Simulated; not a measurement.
**Cu: equation of state with LDA**

Crystal: Cu.

```xyz
1
Lattice="0.0000 1.8075 1.8075 1.8075 0.0000 1.8075 1.8075 1.8075 0.0000" Properties=species:S:1:pos:R:3 pbc="T T T"
Cu    0.0000    0.0000    0.0000
```

```yaml
Program: an electronic-structure code
Task: equation of state
Functional: LDA
Potentials_or_basis: all-electron LAPW, scalar-relativistic
Basis_error_allowed: 0.001 eV/atom
k_mesh: 13 × 13 × 13
Occupations: fermi-dirac, width 0.05 eV
Spin: no spin polarisation
```

The equilibrium volume is 10.88 Å³/atom (rough: see the caveat). The bulk modulus is 190 GPa (rough).

Energy against volume, from the lowest point:
| volume (Å³/atom) | energy (meV/atom) |
| --- | --- |
| 11.102 | 0.00 |
| 11.338 | 7.94 |
| 11.574 | 20.61 |
| 11.810 | 37.42 |
| 12.047 | 57.85 |
| 12.283 | 81.42 |
| 12.519 | 107.80 |

All runs of the series together: 37 s on 1 thread of Intel(R) Xeon(R) Platinum 8488C (Sapphire Rapids), with other jobs on the host.

Caveat: the minimum lies near or beyond the end of the volumes run.
